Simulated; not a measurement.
**K4BeP2 (database structure): how the settings move a relaxation**

Question: which choices in the input matter for K4BeP2 (database structure)?

Computed with an electronic-structure code (reference: DFT r2SCAN, plane waves, PAW, scalar-relativistic, no spin polarisation, unless a step's input says otherwise).

### Step 1. The structure to begin with

It takes space group R-3m (No. 166, trigonal). Conventional cell: a = 5.544 Å, b = 5.544 Å, c = 24.934 Å, α = 90.00°, β = 90.00°, γ = 120.00°. Around P (site symmetry 3m) lie 1 Be at 1.97 Å. K (site symmetry 3m) has 3 P at 3.32 Å and 3 Be at 3.38 Å and 6 K at 3.79 to 3.86 Å as nearest neighbours. Around K (site symmetry 3m) lie 4 P at 3.24 to 3.40 Å. Around Be (site symmetry -3m) lie 2 P at 1.97 Å.

Coordinates:

```cif
data_structure
_symmetry_space_group_name_H-M 'R-3m:H'
_symmetry_Int_Tables_number 166
_cell_length_a 5.5439
_cell_length_b 5.5439
_cell_length_c 24.9338
_cell_angle_alpha 90.000
_cell_angle_beta 90.000
_cell_angle_gamma 120.000
_cell_volume 663.68
loop_
_atom_site_label
_atom_site_type_symbol
_atom_site_symmetry_multiplicity
_atom_site_Wyckoff_symbol
_atom_site_fract_x
_atom_site_fract_y
_atom_site_fract_z
_atom_site_occupancy
P1 P 6 c 0.00000 0.00000 0.07885 1
K1 K 6 c 0.33333 0.66667 0.04329 1
K2 K 6 c 0.00000 0.00000 0.20862 1
Be1 Be 3 a 0.00000 0.00000 0.00000 1
```

### Step 2. Reference

Input file input.yaml:

```yaml
crystal:
  lattice:
    - [5.543941, 0.0, 0.0]
    - [-2.771971, 4.801194, 0.0]
    - [0.0, -3.200793, 8.311278]
  atoms:
    - { symbol: P, position: [0.07885, 0.1577, 0.23655] }
    - { symbol: P, position: [0.92115, 0.8423, 0.76345] }
    - { symbol: K, position: [0.37662, 0.75324, 0.12986] }
    - { symbol: K, position: [0.62338, 0.24676, 0.87014] }
    - { symbol: K, position: [0.20862, 0.41724, 0.62586] }
    - { symbol: K, position: [0.79138, 0.58276, 0.37414] }
    - { symbol: Be, position: [0.0, 0.0, 0.0] }
  symmetry: { tolerance: 0.0003 }
kpoints:
  mp_grid: { grid: [4, 4, 4], shift: [0, 0, 0] }
magnetization:
  spin_polarized: false
scf:
  occupations: { method: fermi_dirac, width: 0.0123 }
hamiltonian:
  pseudopotentials: { kind: paw }
  xc: r2scan
basis:
  ecutwfc: 500
output:
  forces: true
  stress: true
  eigenvalues: true
relax:
  max_steps: 40
  cell: {}
```

On the command line:

```console
$ dft run input.yaml --threads 1 --pin off --max-ram 2560MiB --backend cpu --events-out ev --progress --plain --runs-dir out
```

What it wrote (excerpt; [...] marks lines left out):

```text
Warning: crystal.lattice misses the space group found at crystal.symmetry.tolerance 3.0e-4 in a digit that the deck types, which is why this is a warning: making the lattice exact moves one of its numbers by a whole unit of that number's last typed decimal, or more. The operation that it [...]
Warning: RAYON_NUM_THREADS=1 ignored (pool sized by the plan → 1); use --threads N
[...]
Pseudopotentials: kind: paw
Pseudopotential: P, paw, valence charge 5, recommended cutoff 500 eV (meta_gga), P.paw
Pseudopotential: K, paw, valence charge 9, recommended cutoff 500 eV (meta_gga), K.paw
Pseudopotential: Be, paw, valence charge 2, recommended cutoff 500 eV (meta_gga), Be.paw
Functional definition: r2SCAN
[...]
Crystal: 7 atoms, lattice volume = 221.226 Å³
[...]
  F+E_penalty+E_count = -7785.21632255 eV   max|allowed force component| = 4.561e-3 eV/Å   (the final SCF, on the basis selected at the relaxed cell)
  cell:  # Å, volume = 225.1620 Å³
    - [5.567095683558118, 2.89880810193908e-7, 1.1163730064869567e-7]
    - [-2.7835480928231875, 4.821246142319542, -9.259458863919822e-7]
    - [-8.612712858242302e-10, -3.2141626774901106, 8.388942183933104]
  atoms:
    - { symbol: P, position: [0.07887335015317644, 0.15774670030635285, 0.23662005045952927] }
    - { symbol: P, position: [0.9211266498468237, 0.8422532996936474, 0.763379949540471] }
    - { symbol: K, position: [0.3765558370125046, 0.7531116740250091, 0.12966751103751364] }
    - { symbol: K, position: [0.6234441629874956, 0.24688832597499094, 0.8703324889624866] }
    - { symbol: K, position: [0.20844395482362554, 0.416887909647251, 0.6253318644708767] }
    - { symbol: K, position: [0.7915560451763746, 0.583112090352749, 0.3746681355291235] }
    - { symbol: Be, position: [1.2423778876589589e-21, 2.4847545520852686e-21, 3.727128959969493e-21] }
```

It took 65 s on 1 thread of an x86-64 CPU, shared host; peak memory 1.4 GiB.

### Step 3. Variant: n_extra_bands 8, ecutrho_ratio 4, xc_grid 2

Changes to input.yaml since step 2:

```diff
@@ -20,2 +20,3 @@
   occupations: { method: fermi_dirac, width: 0.0123 }
+  n_extra_bands: 8
 hamiltonian:
@@ -25,2 +26,4 @@
   ecutwfc: 500
+  ecutrho_ratio: 4
+  xc_grid: 2
 output:
```

On the command line:

```console
$ dft run input.yaml --threads 1 --pin off --max-ram 2560MiB --backend cpu --events-out ev --progress --plain --runs-dir out
```

What it wrote (excerpt; [...] marks lines left out):

```text
Warning: crystal.lattice misses the space group found at crystal.symmetry.tolerance 3.0e-4 in a digit that the deck types, which is why this is a warning: making the lattice exact moves one of its numbers by a whole unit of that number's last typed decimal, or more. The operation that it [...]
Warning: RAYON_NUM_THREADS=1 ignored (pool sized by the plan → 1); use --threads N
scf.n_extra_bands = 8 over 24 filled bands (N_el = 48.0): the run solves 32 bands
[...]
Pseudopotentials: kind: paw
Pseudopotential: P, paw, valence charge 5, recommended cutoff 500 eV (meta_gga), P.paw
[...]
    - [-8.59165097383704e-10, -3.214143926438937, 8.388788463591371]
  atoms:
    - { symbol: P, position: [0.07887499253411799, 0.15774998506823595, 0.23662497760235388] }
    - { symbol: P, position: [0.9211250074658821, 0.8422500149317642, 0.7633750223976461] }
    - { symbol: K, position: [0.3765544952132227, 0.7531089904264452, 0.12966348563966779] }
    - { symbol: K, position: [0.6234455047867776, 0.24689100957355498, 0.8703365143603322] }
    - { symbol: K, position: [0.20844784319752938, 0.4168956863950587, 0.6253435295925881] }
    - { symbol: K, position: [0.7915521568024708, 0.5831043136049413, 0.37465647040741196] }
    - { symbol: Be, position: [1.1021818630133983e-27, 1.5382718874780919e-27, 1.5592059872580255e-34] }
```

It took 47 s on 1 thread of an x86-64 CPU, shared host; peak memory 0.82 GiB.

Changing the band count and numerical grids leaves the energy as it was (0.0 meV/atom).

### Step 4. Changing settings: scf.algorithm direct_min

Changes to input.yaml since step 2:

```diff
@@ -20,2 +20,3 @@
   occupations: { method: fermi_dirac, width: 0.0123 }
+  algorithm: direct_min
 hamiltonian:
```

On the command line:

```console
$ dft run input.yaml --threads 1 --pin off --max-ram 2560MiB --backend cpu --events-out ev --progress --plain --runs-dir out
```

What it wrote (excerpt; [...] marks lines left out):

```text
Warning: crystal.lattice misses the space group found at crystal.symmetry.tolerance 3.0e-4 in a digit that the deck types, which is why this is a warning: making the lattice exact moves one of its numbers by a whole unit of that number's last typed decimal, or more. The operation that it [...]
Warning: RAYON_NUM_THREADS=1 ignored (pool sized by the plan → 1); use --threads N
[...]
Pseudopotentials: kind: paw
Pseudopotential: P, paw, valence charge 5, recommended cutoff 500 eV (meta_gga), P.paw
Pseudopotential: K, paw, valence charge 9, recommended cutoff 500 eV (meta_gga), K.paw
[...]
    - [-8.616446500846371e-10, -3.214141614473653, 8.388906109886117]
  atoms:
    - { symbol: P, position: [0.07887335335978607, 0.1577467067195721, 0.23662006007935818] }
    - { symbol: P, position: [0.9211266466402139, 0.8422532932804281, 0.7633799399206419] }
    - { symbol: K, position: [0.3765526667932905, 0.753105333586581, 0.12965800037987177] }
    - { symbol: K, position: [0.6234473332067094, 0.24689466641341873, 0.8703419996201281] }
    - { symbol: K, position: [0.20844564283860223, 0.41689128567720446, 0.6253369285158069] }
    - { symbol: K, position: [0.7915543571613975, 0.5831087143227953, 0.37466307148419314] }
    - { symbol: Be, position: [3.512634331273627e-27, 7.69135959827968e-27, 8.063322548176967e-34] }
```

Wall time 2.7 min (1 thread of an x86-64 CPU, shared host); peak memory 1.4 GiB.

Energy and cycle count are those of the reference, so the change (solver) left the result and the number of cycles as they were. Cost: 2.7 min against 65 s.

(Part 1 of 2 ends here.)
